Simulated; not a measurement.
Method: DFT PBE, scalar-relativistic, plane waves, PAW.

Structure of YSb:

```yaml
crystal:
  lattice:
    - [0.00000, 3.10215, 3.10215]
    - [3.10215, 0.00000, 3.10215]
    - [3.10215, 3.10215, 0.00000]
  atoms:
    - { symbol: Y, position: [0.50000, 0.50000, 0.50000] }
    - { symbol: Sb, position: [0.00000, 0.00000, 0.00000] }
```

Cutoff 420 eV; k points 12×12×12 on the computed 2-atom cell (Γ-centred); Gaussian smearing, width 0.10 eV; no spin polarisation.

Levels along Γ–X–U | K–Γ–L–W–X, in eV from the Fermi level, sorted by energy at each point. Points in fractions of the primitive reciprocal vectors: Γ (0.000 0.000 0.000), X (0.500 0.000 0.500), U (0.625 0.250 0.625), K (0.375 0.375 0.750), L (0.500 0.500 0.500), W (0.500 0.250 0.750).
```tsv
point	k (1/Å, with 2π)	band 10	band 11	band 12	band 13	band 14	band 15
Γ	0.000	-9.86	0.67	0.67	0.67	1.06	1.06
-	0.145	-9.79	-0.24	0.26	0.26	0.95	1.57
-	0.289	-9.60	-1.38	-0.17	-0.17	0.67	1.77
-	0.434	-9.33	-2.27	-0.48	-0.48	0.33	1.92
-	0.579	-9.06	-2.82	-0.67	-0.67	0.01	2.09
-	0.723	-8.86	-3.02	-0.76	-0.76	-0.24	2.27
-	0.868	-8.75	-2.98	-0.79	-0.79	-0.40	2.40
X	1.013	-8.72	-2.92	-0.79	-0.79	-0.46	2.45
-	1.064	-8.72	-2.92	-0.95	-0.81	-0.32	2.48
-	1.115	-8.71	-2.91	-1.23	-0.86	-0.10	2.59
-	1.166	-8.68	-2.88	-1.53	-0.95	0.11	2.76
-	1.217	-8.65	-2.85	-1.84	-1.05	0.32	2.98
-	1.268	-8.62	-2.81	-2.14	-1.16	0.54	3.24
-	1.320	-8.58	-2.76	-2.43	-1.27	0.77	3.17
U	1.371	-8.55	-2.70	-2.69	-1.37	1.01	3.07
K	1.371	-8.55	-2.70	-2.69	-1.37	1.01	3.07
-	1.524	-8.50	-3.27	-2.46	-1.61	1.82	2.70
-	1.678	-8.60	-3.41	-2.12	-1.69	2.29	2.69
-	1.831	-8.88	-3.07	-1.67	-1.56	1.89	2.62
-	1.985	-9.23	-2.34	-1.22	-1.13	1.54	2.19
-	2.138	-9.56	-1.34	-0.66	-0.50	1.28	1.73
-	2.292	-9.79	-0.20	0.07	0.17	1.11	1.36
Γ	2.445	-9.86	0.67	0.67	0.67	1.06	1.06
-	2.570	-9.81	0.02	0.24	0.24	1.18	1.18
-	2.696	-9.66	-0.94	-0.34	-0.34	1.36	1.36
-	2.821	-9.42	-1.90	-0.85	-0.85	1.63	1.63
-	2.946	-9.11	-2.78	-1.27	-1.27	1.88	1.97
-	3.071	-8.80	-3.51	-1.57	-1.57	2.18	2.36
-	3.197	-8.54	-4.02	-1.75	-1.75	2.61	2.69
L	3.322	-8.44	-4.20	-1.81	-1.81	2.83	2.83
-	3.424	-8.44	-4.15	-1.85	-1.80	2.68	2.82
-	3.526	-8.45	-4.01	-1.95	-1.76	2.50	2.68
-	3.629	-8.47	-3.77	-2.08	-1.72	2.37	2.42
-	3.731	-8.49	-3.47	-2.22	-1.73	2.18	2.31
-	3.833	-8.50	-3.11	-2.34	-1.82	2.08	2.28
-	3.936	-8.51	-2.73	-2.41	-2.03	2.15	2.28
W	4.038	-8.52	-2.44	-2.44	-2.27	2.28	2.28
-	4.110	-8.53	-2.58	-2.27	-2.21	1.88	2.63
-	4.183	-8.56	-2.69	-2.08	-2.05	1.46	2.68
-	4.255	-8.60	-2.78	-1.85	-1.80	1.02	2.65
-	4.327	-8.65	-2.84	-1.60	-1.49	0.59	2.63
-	4.400	-8.69	-2.89	-1.31	-1.16	0.18	2.58
-	4.472	-8.71	-2.92	-1.01	-0.90	-0.21	2.50
X	4.544	-8.72	-2.92	-0.79	-0.79	-0.46	2.45
```

Spin-orbit coupling is left out, which matters for the bands of heavy elements.

A run of the PBE single point behind this (2 atoms in its input) needed 21 s on one thread of Arm Neoverse V1, with a peak memory of 0.39 GiB. Launch command: `dft run input.yaml --threads 1 --pin off --max-ram 2560MiB --backend cpu --events-out ev --progress --plain --runs-dir out`. The host was shared, and the program was a development build.
